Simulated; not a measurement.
## Calculated with an electronic-structure code: Sr$_{2}$NiMoO$_{6}$, settings compared

Input:

```yaml
crystal:
  lattice:
    - [0.0, 3.98649, 3.98649]
    - [3.98649, 0.0, 3.98649]
    - [3.98649, 3.98649, 0.0]
  atoms:
    - { symbol: O, position: [0.75, 0.25, 0.25] }
    - { symbol: O, position: [0.25, 0.75, 0.25] }
    - { symbol: O, position: [0.25, 0.75, 0.75] }
    - { symbol: O, position: [0.75, 0.25, 0.75] }
    - { symbol: O, position: [0.25, 0.25, 0.75] }
    - { symbol: O, position: [0.75, 0.75, 0.25] }
    - { symbol: Ni, position: [0.5, 0.5, 0.5] }
    - { symbol: Sr, position: [0.25, 0.25, 0.25] }
    - { symbol: Sr, position: [0.75, 0.75, 0.75] }
    - { symbol: Mo, position: [0.0, 0.0, 0.0] }
  symmetry: { tolerance: 0.0003 }
kpoints:
  mp_grid: { grid: [4, 4, 4], shift: [0, 0, 0] }
magnetization:
  spin_polarized: false
scf:
  occupations: { method: fermi_dirac }
hamiltonian:
  pseudopotentials: { kind: paw }
  xc: pbe
basis:
  ecutwfc: 420
output:
  forces: true
  stress: true
  eigenvalues: true
```

The command:

```bash
dft run input.yaml --threads 1 --pin off --max-ram 2560MiB --backend cpu --events-out ev --progress --plain --runs-dir out
```

Origin of the cell: a database entry, scaled a little.

The smearing width isn't typed, so it takes its default of 0.1 eV.

Output of this run (shortened):

```
Pseudopotentials: kind: paw
Pseudopotential: O, paw, valence charge 6, recommended cutoff 420 eV (normal), O.paw
Pseudopotential: Ni, paw, valence charge 18, recommended cutoff 420 eV (normal), Ni.paw
Pseudopotential: Sr, paw, valence charge 10, recommended cutoff 420 eV (normal), Sr.paw
Pseudopotential: Mo, paw, valence charge 14, recommended cutoff 420 eV (normal), Mo.paw
Functional definition: PBE
  exchange = pbe_x(kappa = kappa, mu = beta*pi^2/3)
  correlation = pbe_c(beta = beta)
Crystal: 10 atoms, lattice volume = 126.707 Å³
Basis set: ecut = 420 eV, 2445 PW (Γ), exchange–correlation on 80×80×80 points (8 copies of the dense FFT grid, shifted against one another)
Bands: 54, of which v1, the nominal top of the filled ones, is band 44 counted from 1 (43 counted from 0)
Symmetry: 48 space group operations
[… 10 lines left out …]
Initial density: superposition of atomic densities (neutral atoms: chi_scale 0, normalization atom), corrected by the library's trained network
Functional: x = pbe(κ = 0.804, μ = 0.219515), c = pbe(β = 0.066725)
SCF iter   1: F=—  HF=-21295.136959 eV  Δρ=1.89e-3  dr2=3.97e-3  defer=6
SCF iter   2: F=—  HF=-21295.141016 eV  Δρ=9.65e-4  dr2=9.95e-4  defer=8
SCF iter   3: F=—  HF=-21295.141284 eV  Δρ=3.90e-4  dr2=2.14e-4  defer=8
SCF iter   4: F=—  HF=-21295.141283 eV  Δρ=9.56e-5  dr2=9.56e-6  defer=8
SCF iter   5: F=—  HF=-21295.141304 eV  Δρ=4.01e-5  dr2=3.50e-6  defer=8
SCF iter   6: F=—  HF=-21295.141303 eV  Δρ=1.82e-5  dr2=9.14e-7  defer=8
SCF iter   7: F=—  HF=-21295.141303 eV  Δρ=1.31e-5  dr2=3.48e-7  defer=8
SCF iter   8: F=-21295.141303 eV  HF=-21295.141303 eV  Δρ=2.67e-6  dr2=1.32e-8
SCF 1 converged in 8 iterations: F = -21295.141303 eV  dr2 = 1.32e-8
SCF converged after 8 iterations
Free energy (F): -21295.141303 eV
Harris-Foulkes:  -21295.141303 eV  (|F-HF|=1.25e-8)
Internal energy: -21294.975572 eV  (E = F + TS)
E sigma→0 (E₀):  -21295.058437 eV
Entropy (-TS):   -0.165731 eV (-16.573 meV/atom)
Fermi energy:    11.353498 eV
--- Per-component energies (eV) ---
  E_band       = -672.872300
  E_kinetic    = 2248.165724
  E_local      = -9138.726604  (includes V_loc(G=0)·N_el)
  E_nonlocal   = 1468.672176
  E_hartree    = 3466.070889
  E_xc         = -1055.759074
  E_vxc        = -1224.821198  (∫ρ·V_xc dr)
  E_paw        = -11164.284942  (= ΣΔE_a)
  E_vpaw       = -958.328751  (= ΣTr[D̂ρ^β])
  E_aug_tail   = 0.015187  (compensation charges beyond the density's cutoff)
  E_ewald      = -7119.128929
  E_smearing   = -0.165731  (= −TS)
  Σ components = -21295.141303   (vs F -21295.141303, Δ=0.00e0)
--- Forces (eV/Å), atoms counted from 1 ---
  atom   1  O     -1.536759     0.000000     0.000000
  atom   2  O      0.000000    -1.536759    -0.000000
  atom   3  O      1.536759     0.000000     0.000000
[… 2 lines left out …]
  atom   6  O     -0.000000    -0.000000     1.536759
  atom   7  Ni     0.000000    -0.000000     0.000000
  atom   8  Sr     0.000000     0.000000    -0.000000
  atom   9  Sr    -0.000000     0.000000    -0.000000
  atom  10  Mo    -0.000000     0.000000     0.000000
  max |Σ_I F_I| component: 8.88e-16 eV/Å
--- Stress (GPa, compression-positive) ---
       -7.057467       0.000000      -0.000000
        0.000000      -7.057467      -0.000000
       -0.000000       0.000000      -7.057467
  P = ⅓ Tr σ = -7.0575 GPa (-70.575 kbar)
```

The same input was run again with these changes:

1. `scf.n_extra_bands` default → 1; `scf.occupations.method` fermi_dirac → cold; `scf.occupations.width` default → 0.2
2. `basis.xc_grid` default → 2; `hamiltonian.pseudopotentials` { kind: paw } → { kind: nc, accuracy: standard }
3. `hamiltonian.xc` pbe → rpbe; `scf.initial_density.chi_scale` default → 0.0
4. `scf.algorithm` default → direct_min

| run | end | SCF iterations | P (GPa) | max force component (eV/Å) | moment (μB) | ΔE(σ→0) (meV/atom) |
| --- | --- | --- | --- | --- | --- | --- |
| base | converged | 8 | -7.06 | 1.537 | – | 0 |
| 1 | converged | 7 | -7.08 | 1.551 | – | 1.11 |
| 2 | converged | 18 | -11.15 | 0.716 | – | – |
| 3 | converged | 11 | -2.69 | 1.562 | – | – |
| 4 | converged | 6 | -7.06 | 1.537 | – | 0.00 |

Energies are compared only where functional, datasets, charge and starting cell are the same.

Caveats of the base run: no spin polarisation, so a magnetic state may lie lower; the k mesh is coarse if the cell is a metal.

Run 1: wide smearing.
Run 2: the cutoff lies below the datasets' advice.
Run 3: forces of this functional can be a tenth off on datasets made under PBE.

The base run took 3.3 s on 1 thread of Arm Neoverse V2, on a shared host, peak memory 0.41 GiB, from the program's own first density.
